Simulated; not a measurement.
# Cs2SnBr6: one candidate structure, part 3 of 3

Where does Cs2SnBr6 go from the start given, structure listed in a database for this formula (Fm-3m, No. 225)?

DFT PBE, scalar-relativistic, plane waves, PAW. The steps go on from the part before.

## Step 5: Second relaxation

File input.yaml:

```yaml
crystal:
  lattice:
    - [0.0, 5.6264002116, 5.6264002116]
    - [5.6264002116, 0.0, 5.6264002116]
    - [5.6264002116, 5.6264002116, 0.0]
  atoms:
    - { symbol: Cs, position: [0.75, 0.75, 0.75] }
    - { symbol: Cs, position: [0.25, 0.25, 0.25] }
    - { symbol: Sn, position: [0.0, 0.0, 0.0] }
    - { symbol: Br, position: [0.2361299102, 0.2361299102, 0.7638700898] }
    - { symbol: Br, position: [0.7638700898, 0.7638700898, 0.2361299102] }
    - { symbol: Br, position: [0.7638700898, 0.2361299102, 0.2361299102] }
    - { symbol: Br, position: [0.2361299102, 0.7638700898, 0.2361299102] }
    - { symbol: Br, position: [0.2361299102, 0.7638700898, 0.7638700898] }
    - { symbol: Br, position: [0.7638700898, 0.2361299102, 0.7638700898] }
basis:
  ecutwfc: 420
kpoints:
  mp_grid: { grid: [4, 4, 4] }
hamiltonian:
  xc: pbe
scf:
  occupations: { method: gaussian, width: 0.02 }
output:
  forces: true
  stress: true
  eigenvalues: true
  write_density: true
  write_potential: true
  elf: true
  volumetric_format: npy
relax:
  adjacent_minimum: "off"
  f_tol: 0.01
  max_steps: 80
  cell: { stress_tol: 0.05 }
```

Started as:

```console
$ dft run input.yaml --threads 1 --pin off --max-ram 2560MiB --backend cpu --events-out ev --progress --plain --runs-dir out
```

The program printed:

```text
Warning: RAYON_NUM_THREADS=1 ignored (pool sized by the plan → 1); use --threads N
Engine: dft, x86_64-unknown-linux-gnu
Pseudopotentials: kind: paw
Pseudopotential: Cs, paw, valence charge 9, recommended cutoff 420 eV (normal), Cs.paw
Pseudopotential: Sn, paw, valence charge 14, recommended cutoff 420 eV (normal), Sn.paw
Pseudopotential: Br, paw, valence charge 7, recommended cutoff 420 eV (normal), Br.paw
Functional definition: PBE
  parameter kappa = 0.804
  parameter beta = 0.06672455060314922
  exchange = pbe_x(kappa = kappa, mu = beta*pi^2/3)
  correlation = pbe_c(beta = beta)
Crystal: 9 atoms, lattice volume = 356.223 Å³
Basis set: ecut = 420 eV, 6879 PW (Γ), exchange–correlation on 108×108×108 points (8 copies of the dense FFT grid, shifted against one another)
Bands: 46, of which v1, the nominal top of the filled ones, is band 37 counted from 1 (36 counted from 0)
Symmetry: 48 space group operations
Space group: Fm-3m (ITA 225), of the structure as read, at distance tolerance 7.1e-5 Å
k-points: 8 of 64
Non-local potential: Cs, projectors of the file, l = 0: 3, l = 1: 2, l = 2: 2, l = 3: 2
Non-local potential: Sn, projectors of the file, l = 0: 2, l = 1: 2, l = 2: 2, l = 3: 2
Non-local potential: Br, projectors of the file, l = 0: 2, l = 1: 2, l = 2: 2
PAW form: soft (Blöchl's): semilocal exchange-correlation on the pseudo side does not see the compensation charge
PAW one-centre angular grid: Cs, 194 points (default); XC on 64 Gauss nodes
PAW one-centre angular grid: Sn, 590 points (default); XC on 64 Gauss nodes
PAW one-centre angular grid: Br, 110 points (default); XC on 64 Gauss nodes
Initial density: superposition of atomic densities (neutral atoms: chi_scale 0, normalization atom), corrected by the library's trained network
Initial wavefunctions: pseudopotential atomic-orbital guess
Functional: x = pbe(κ = 0.804, μ = 0.2195149727645171), c = pbe(β = 0.06672455060314922)
SCF iter   1: F=—  HF=-34076.202651 eV  |F-HF|=—  |Δ(HF+E_count)|=         —  Δρ=5.22e-4  dr2=8.86e-4  ethr=1.77e-3  ⟨swp⟩=11.2  Hψ=2076  notcnv=0
preconditioner: auto → Resta (q_TF=auto, 2.100 Å⁻¹)  ε∞=3.1  [insulator: Δε(μ)=1.450 eV  Ē_g=10.636 eV  σ=0.020 eV  W_gap=1.00  n_scr=58 (ndim 8)  ℏωp=15.2 eV  f_vac=0.048  D(μ)=0.00/eV (n_scr^D=0)  ε∞_Penn≈3.1]
SCF iter   2: F=—  HF=-34076.208256 eV  |F-HF|=—  |Δ(HF+E_count)|=   5.61e-3  Δρ=3.45e-4  dr2=5.32e-4  ethr=1.20e-6  ⟨swp⟩=3.0  Hψ=1111  notcnv=0  defer=21
SCF iter   3: F=—  HF=-34076.208412 eV  |F-HF|=—  |Δ(HF+E_count)|=   1.55e-4  Δρ=1.97e-4  dr2=1.17e-4  ethr=7.20e-7  ⟨swp⟩=2.1  Hψ=513  notcnv=0  defer=21
SCF iter   4: F=—  HF=-34076.208650 eV  |F-HF|=—  |Δ(HF+E_count)|=   2.38e-4  Δρ=3.51e-5  dr2=3.09e-6  ethr=1.58e-7  ⟨swp⟩=2.0  Hψ=657  notcnv=0  defer=21
SCF iter   5: F=—  HF=-34076.208596 eV  |F-HF|=—  |Δ(HF+E_count)|=   5.39e-5  Δρ=1.48e-5  dr2=1.90e-6  ethr=4.17e-9  ⟨swp⟩=2.0  Hψ=637  notcnv=0  defer=21
SCF iter   6: F=—  HF=-34076.208597 eV  |F-HF|=—  |Δ(HF+E_count)|=   1.02e-6  Δρ=6.40e-6  dr2=2.44e-7  ethr=2.56e-9  ⟨swp⟩=2.0  Hψ=429  notcnv=0  defer=21
SCF iter   7: F=-34076.208597 eV  HF=-34076.208597 eV  |F-HF|=2.98e-9  |Δ(HF+E_count)|=   8.42e-8  Δρ=1.12e-6  dr2=7.93e-9  ethr=1.35e-10  ⟨swp⟩=19.1  Hψ=3206  notcnv=0
SCF 1 converged in 7 iterations: F = -34076.208597 eV  dr2 = 7.93e-9
relax step   1: F+E_penalty+E_count = -34076.20859697 eV  Δ(F+E_penalty+E_count) = +0.000e0 eV  max|allowed force component| = 8.375e-4 eV/Å  Δτ_max = 0.0000 Å  P = +0.000 GPa  Ω = 356.223 Å³  (7 SCF iters, dr2 threshold 1.00e-7 eV, accepted)
Initial density: handed on by an earlier stage of this run
Initial wavefunctions: pseudopotential atomic-orbital guess (no wavefunctions were taken with the density)
iter 1 solved again at ethr=1.03e-6 eV; its pass at ethr=3.10e-3 eV (dr2=7.61e-4 eV) is discarded
SCF iter   1: F=—  HF=-34076.208663 eV  |F-HF|=—  |Δ(HF+E_count)|=         —  Δρ=3.60e-6  dr2=3.77e-8  ethr=1.03e-6  ⟨swp⟩=4.0  Hψ=3197  notcnv=0
eigensolver tolerance schedule: the retry pair's looser diagonalisation over-reported the residual by 20194.98 of it (diagonalisation noise at an unbounded share of the residual, at the tolerance the schedule requests for it); recorded, not acted on — ethr = c·dr2/N_el stays at c = 1.0e-1
preconditioner: auto → Resta (q_TF=auto, 2.100 Å⁻¹)  ε∞=3.1  [insulator: Δε(μ)=1.459 eV  Ē_g=10.640 eV  σ=0.020 eV  W_gap=1.00  n_scr=58 (ndim 8)  ℏωp=15.2 eV  f_vac=0.046  D(μ)=0.00/eV (n_scr^D=0)  ε∞_Penn≈3.1]
SCF iter   2: F=—  HF=-34076.208597 eV  |F-HF|=—  |Δ(HF+E_count)|=   6.58e-5  Δρ=1.95e-6  dr2=2.62e-8  ethr=5.09e-11  ⟨swp⟩=4.0  Hψ=1020  notcnv=0
SCF iter   3: F=—  HF=-34076.208597 eV  |F-HF|=—  |Δ(HF+E_count)|=   4.15e-9  Δρ=1.20e-6  dr2=8.15e-9  ethr=3.55e-11  ⟨swp⟩=1.0  Hψ=368  notcnv=0
SCF iter   4: F=—  HF=-34076.208597 eV  |F-HF|=—  |Δ(HF+E_count)|=  6.62e-10  Δρ=1.91e-7  dr2=3.63e-10  ethr=1.10e-11  ⟨swp⟩=2.0  Hψ=503  notcnv=0
SCF iter   5: F=—  HF=-34076.208597 eV  |F-HF|=—  |Δ(HF+E_count)|=  9.46e-11  Δρ=1.63e-7  dr2=1.20e-10  ethr=1.00e-12  ⟨swp⟩=10.0  Hψ=2207  notcnv=0
SCF iter   6: F=-34076.208597 eV  HF=-34076.208597 eV  |F-HF|=5.09e-11  |Δ(HF+E_count)|=  1.46e-11  Δρ=1.54e-7  dr2=8.50e-11  ethr=1.00e-12  ⟨swp⟩=6.0  Hψ=1713  notcnv=0
SCF 2 converged in 6 iterations: F = -34076.208597 eV  dr2 = 8.50e-11
relax step   2: F+E_penalty+E_count = -34076.20859697 eV  Δ(F+E_penalty+E_count) = -2.525e-9 eV  max|allowed force component| = 8.377e-4 eV/Å  Δτ_max = 0.0000 Å  P = +0.000 GPa  Ω = 356.223 Å³  stress off target by 1.89e-4 GPa  SCF on the basis re-selected at this cell (its energy is not comparable with the rows above)  (6 SCF iters)
basis re-selected at this cell: Δ(F+E_penalty+E_count) = -2.525e-9 eV, ΔP = -0.000 GPa vs the last step (what re-selecting the basis moved, of the pressure what is left beyond the Pulay correction that the steps carried, after the strain that the cell walked since its last selection, with what the two solves' SCF thresholds leave and, on support functions, any second-order correction that the steps lacked; it is no measure of the basis error at this ecutwfc). This SCF's stress stands 1.89e-4 GPa from its target on what of the cell is left free (relax.cell.stress_tol is 5.00e-2 GPa) and its largest allowed force component is 8.38e-4 eV/Å (relax.f_tol is 1.00e-2 eV/Å): within both
SCF converged after 6 iterations
Free energy (F): -34076.208597 eV
Harris-Foulkes:  -34076.208597 eV  (|F-HF|=5.09e-11)
Internal energy: -34076.208597 eV  (E = F + TS)
E sigma→0 (E₀):  -34076.208597 eV
Fermi energy:    2.595222 eV
--- Per-component energies (eV) ---
  E_band       = -433.820257
  E_kinetic    = 1269.377544
  E_local      = -3919.252254  (includes V_loc(G=0)·N_el)
  E_nonlocal   = 451.432271
  E_hartree    = 1603.814145
  E_xc         = -2314.711440
  E_vxc        = -966.249016  (∫ρ·V_xc dr)
  E_paw        = -27756.439799  (= ΣΔE_a)
  E_vpaw       = -476.756842  (= ΣTr[D̂ρ^β])
  E_aug_tail   = -0.000004  (compensation charges beyond the density's cutoff)
  E_ewald      = -3410.429059
  E_smearing   = -0.000000  (= −TS)
  E_closure    = 0.000000  (closes the sum)
  Σ components = -34076.208597   (vs F -34076.208597, Δ=0.00e0)
--- Forces (eV/Å), atoms counted from 1 ---
  atom   1  Cs     0.00000000    -0.00000000     0.00000000
  atom   2  Cs     0.00000000     0.00000000    -0.00000000
  atom   3  Sn     0.00000000     0.00000000     0.00000000
  atom   4  Br    -0.00000000    -0.00000000    -0.00083773
  atom   5  Br     0.00000000     0.00000000     0.00083773
  atom   6  Br    -0.00083773    -0.00000000     0.00000000
  atom   7  Br     0.00000000    -0.00083773    -0.00000000
  atom   8  Br     0.00083773     0.00000000     0.00000000
  atom   9  Br    -0.00000000     0.00083773     0.00000000
  max |Σ_I F_I| component: 4.77e-18 eV/Å
--- Stress (GPa, compression-positive) ---
        0.000189       0.000000      -0.000000
       -0.000000       0.000189      -0.000000
        0.000000       0.000000       0.000189
  P = ⅓ Tr σ = 0.0002 GPa (0.002 kbar)
--- Band table (eV; the first three rows and the last of 8) ---
  k-point 0: bands = ["-18.9865", "-18.9865", "-18.9060", "-18.9060", "-18.9060", "-17.7215", "-17.7154", "-11.7578", "-11.1973", "-11.1973", "-11.1973", "-10.9050", "-10.9050", "-4.6158", "-4.6158", "-4.6158", "-4.5526", "-4.5526", "-4.5526", "-4.4620", "-1.0033", "-1.0033", "-1.0033", "0.3365", "0.3365", "0.3365", "1.2197", "1.2197", "1.2285", "1.2285", "1.2285", "1.4676", "1.4676", "1.4676", "1.8657", "1.8657", "1.8657", "3.3244", "6.8299", "7.1224", "7.1224", "7.1224", "7.6297", "7.6297", "8.3227", "8.5453"]
  k-point 1: bands = ["-18.9865", "-18.9865", "-18.9060", "-18.9060", "-18.9060", "-17.7204", "-17.7161", "-11.7376", "-11.2303", "-11.1846", "-11.1846", "-10.9207", "-10.9207", "-4.5971", "-4.5971", "-4.5747", "-4.5513", "-4.5513", "-4.5386", "-4.3924", "-1.1124", "-0.9031", "-0.9031", "0.2815", "0.3878", "0.3878", "1.0576", "1.0576", "1.1031", "1.1031", "1.1102", "1.2937", "1.4587", "1.4587", "1.7435", "1.7435", "1.7835", "3.6836", "6.9846", "7.3287", "7.5838", "7.5838", "7.9717", "7.9717", "8.4733", "8.8778"]
  k-point 2: bands = ["-18.9865", "-18.9865", "-18.9060", "-18.9060", "-18.9060", "-17.7181", "-17.7181", "-11.7147", "-11.2661", "-11.1702", "-11.1702", "-10.9381", "-10.9381", "-4.5661", "-4.5661", "-4.5622", "-4.5622", "-4.5344", "-4.5194", "-4.3232", "-1.2180", "-0.7816", "-0.7816", "0.2509", "0.4563", "0.4563", "0.7857", "0.8922", "0.8922", "0.9278", "0.9278", "1.3927", "1.4444", "1.4444", "1.6594", "1.6594", "1.6677", "4.0176", "6.8004", "8.0226", "8.1422", "8.1422", "8.3219", "8.4814", "8.4814", "8.8318"]
  k-point 7: bands = ["-18.9865", "-18.9865", "-18.9060", "-18.9060", "-18.9060", "-17.7180", "-17.7180", "-11.7009", "-11.2151", "-11.2030", "-11.2030", "-10.9629", "-10.9252", "-4.5629", "-4.5467", "-4.5467", "-4.5463", "-4.5208", "-4.5174", "-4.2816", "-0.9693", "-0.8911", "-0.8911", "0.2495", "0.2495", "0.6271", "0.6958", "0.8342", "1.0100", "1.0100", "1.1368", "1.1368", "1.2832", "1.2899", "1.3366", "1.6381", "1.6381", "4.2196", "7.6286", "7.9896", "7.9896", "8.8040", "8.8040", "8.9521", "9.0650", "9.0650"]
--- Relaxed structure (1 steps of the walk, 1 accepted, 1 SCFs on fresh bases) ---
  F+E_penalty+E_count = -34076.20859697 eV   max|allowed force component| = 8.377e-4 eV/Å   (the final SCF, on the basis selected at the relaxed cell)
  cell:  # Å, volume = 356.2229 Å³
    - [0.0, 5.6264002116, 5.6264002116]
    - [5.6264002116, 0.0, 5.6264002116]
    - [5.6264002116, 5.6264002116, 0.0]
  atoms:
    - { symbol: Cs, position: [0.7500000000000001, 0.7500000000000001, 0.7500000000000001] }
    - { symbol: Cs, position: [0.25, 0.25, 0.25] }
    - { symbol: Sn, position: [0.0, 0.0, 0.0] }
    - { symbol: Br, position: [0.23612991020000001, 0.23612991020000001, 0.7638700897999999] }
    - { symbol: Br, position: [0.7638700898000002, 0.7638700898000002, 0.23612991019999985] }
    - { symbol: Br, position: [0.7638700897999999, 0.23612991020000001, 0.23612991020000007] }
    - { symbol: Br, position: [0.23612991020000001, 0.7638700897999999, 0.23612991020000007] }
    - { symbol: Br, position: [0.23612991019999985, 0.7638700898000002, 0.7638700898000002] }
    - { symbol: Br, position: [0.7638700898000002, 0.23612991019999985, 0.7638700898000002] }
```

Run time: 13 s. Hardware: 1 thread of Intel Xeon 6975P-C (Granite Rapids), shared host; peak memory 0.64 GiB.

The steps of the relaxation:

| step | E - E(step 1) (eV/cell) | largest force component (eV/Å) | pressure (GPa) | volume (Å³) |
| --- | --- | --- | --- | --- |
| 1 | 0.0000 | 0.0008 | 0.00 | 356.22 |
| 2 | 0.0000 | 0.0008 | 0.00 | 356.22 |

Step 1 is the start. Step 2 repeats the geometry before it on a plane-wave basis chosen anew for that cell, so its energy need not be comparable with the rows above.

Lengths and angles in the start's conventional setting:

|  | before | after | change |
| --- | --- | --- | --- |
| a (Å) | 11.253 | 11.253 | 0.0 % |
| b (Å) | 11.253 | 11.253 | 0.0 % |
| c (Å) | 11.253 | 11.253 | 0.0 % |
| volume (Å³/atom) | 39.58 | 39.58 | 0.0 % |
| shortest distance (Å) | 2.657 | 2.657 | 0.0 % |
| space group (0.01 Å) | Fm-3m | Fm-3m | same |

Forces and stress were held to the start's 48 operations: a distortion of lower symmetry was not tested.

Axes a, b and c in the maps are those of this run's conventional cell (a, b, c = 11.253, 11.253, 11.253 Å).

Density in a lattice plane of the grid's cell (edges 11.25 and 11.25 Å, at 0.000 of the third edge), which holds Sn and Br.

Values in e/Å³, 12 rows by 12 columns:
```
 0.75  0.18  0.31  0.71  0.12  0.01  0.01  0.01  0.12  0.71  0.31  0.18
 1.01  0.31  0.03  0.03  0.02  0.12  0.40  0.12  0.02  0.03  0.03  0.31
 0.17  0.71  0.03  0.01  0.03  0.71  0.17  0.71  0.03  0.01  0.03  0.71
 0.40  0.12  0.02  0.03  0.03  0.31  1.01  0.31  0.03  0.03  0.02  0.12
 0.01  0.01  0.12  0.71  0.31  0.18  0.75  0.18  0.31  0.71  0.12  0.01
 0.00  0.01  0.40  0.17  1.01  0.75 16.83  0.75  1.01  0.17  0.40  0.01
 0.01  0.01  0.12  0.71  0.31  0.18  0.75  0.18  0.31  0.71  0.12  0.01
 0.40  0.12  0.02  0.03  0.03  0.31  1.01  0.31  0.03  0.03  0.02  0.12
 0.17  0.71  0.03  0.01  0.03  0.71  0.17  0.71  0.03  0.01  0.03  0.71
 1.01  0.31  0.03  0.03  0.02  0.12  0.40  0.12  0.02  0.03  0.03  0.31
 0.75  0.18  0.31  0.71  0.12  0.01  0.01  0.01  0.12  0.71  0.31  0.18
16.83  0.75  1.01  0.17  0.40  0.01  0.00  0.01  0.40  0.17  1.01  0.75
```
Columns run along the first of these edges and rows up along the second, over one cell in 12 and 12 even steps from the bottom left corner. Atoms in the plane (fractional): Sn at (0.00, 0.00), Sn at (0.50, 0.50), Br at (0.00, 0.24), Br at (0.50, 0.74), Br at (0.00, 0.76), Br at (0.50, 0.26), Br at (0.24, 0.00), Br at (0.74, 0.50), Br at (0.26, 0.50), Br at (0.76, 0.00).

ELF in the same plane.

Ten even steps from '0' (0.00) to '9' (0.90):
```
122597798300000389779522
332159984001110048995123
985103520046764002530158
169600000699899600000697
049820002894049820002894
899600000696179600000699
764002530158985103520046
110048995123332159984001
000389779522122597798300
000486008720002780068400
000389779522122597798300
110048995123332159984001
764002530158985103520046
899600000697169600000699
049820002894049820002894
179600000699899600000696
985103520046764002530158
332159984001110048995123
122597798300000389779522
002780068400000486008720
```
Columns run along the first of these edges and rows up along the second, over one cell in 24 and 20 even steps from the bottom left corner. Atoms in the plane (fractional): Sn at (0.00, 0.00), Sn at (0.50, 0.50), Br at (0.00, 0.24), Br at (0.50, 0.74), Br at (0.00, 0.76), Br at (0.50, 0.26), Br at (0.24, 0.00), Br at (0.74, 0.50), Br at (0.26, 0.50), Br at (0.76, 0.00).

Both are smooth fields of the valence electrons: close to the nuclei they are not physical.

The highest ELF values outside the cores: 0.91 beside Br, off the lines to its neighbours, 0.9 Å from Br; 0.84 in the shell around Br, 0.8 Å from Br.

## Step 6: Results

This closing draws on all 3 parts. Changes of volume or cell count from the first structure of part 1.

Formation energies count from the elements, computed with the same settings in runs not shown here.

```
                          quantity                                                                         value
               cell (conventional)  a = 11.253 Å, b = 11.253 Å, c = 11.253 Å, α = 90.00°, β = 90.00°, γ = 90.00°
                       space group                                                               Fm-3m (No. 225)
                            volume                                                                 39.58 Å³/atom
                   gap on the mesh                                                                       1.46 eV
formation energy from the elements                                                                -1.264 eV/atom
```

The space group stayed Fm-3m, and from the first guess the volume went from 36.83 to 39.58 Å³/atom. With -1.26 eV/atom it lies under the elements, which doesn't yet make it stable against other compounds of them.

These are semilocal Kohn-Sham gaps, which aren't the measured quantity. Such gaps usually fall short of the measured ones. Spin-orbit coupling is left out, though the cell holds Sn; it can move the gap.
